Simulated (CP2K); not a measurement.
# YTe under changes of volume

One of the cells (28.094 Å³/atom); the others are scaled copies at fixed shape and fractional positions:

```xyz
2
Lattice="4.2992 0.0000 0.0000 2.1496 3.7232 0.0000 2.1496 1.2411 3.5103" Properties=species:S:1:pos:R:3 pbc="T T T"
Te    0.0000    0.0000    0.0000
Y     4.2992    2.4821    1.7551
```

| Quantity | Value |
| --- | --- |
| Program | CP2K 2026.2 |
| Functional | LDA |
| Potentials or basis | GTH_POTENTIALS Te GTH-PADE-q6, Y GTH-PADE-q11; TZVP-MOLOPT-PBE-GTH basis |
| Density cutoff | 6123 eV |
| k mesh | 8 × 8 × 8 |
| Occupations | fermi-dirac, width 0.05 eV |
| Spin | no spin polarisation |

```tsv
volume (Å³/atom)	energy over the lowest point (meV/atom)	pressure (GPa)
26.409	?	?
26.971	0.78	1.0
27.533	0.00	-0.5
28.094	4.36	-1.9
28.656	13.32	-3.2
29.218	26.40	-4.3
29.780	43.16	-5.3
```

Q: What does the run at 26.409 Å³/atom give?

A: Energy over the lowest point 7.29 meV/atom; pressure 2.7 GPa.

Worked out: A Birch-Murnaghan fit of order 3 (a polynomial in V^(-2/3)) to the other rows has its minimum at 27.33 Å³/atom with B0 = V·E''(V) = 74 GPa and B' = 4.5. It gives 7.32 meV/atom at 26.409 Å³/atom, against the run's 7.29, and -dE/dV = 2.7 GPa, against 2.7.

Energies are extrapolated to zero smearing.

Caveats: the basis of atomic orbitals isn't converged, which shifts pressures, moduli and gaps.

Cost: 7 timed runs behind this (LDA single point; inputs of 2 atoms) took 39 to 50 s of wall time each (median 46 s), on one thread of Arm Neoverse V2. Launch command: `OMP_NUM_THREADS=1 cp2k.psmp -i yte_eos.inp -o yte_eos.out`. The hosts were shared, so the times are rough.
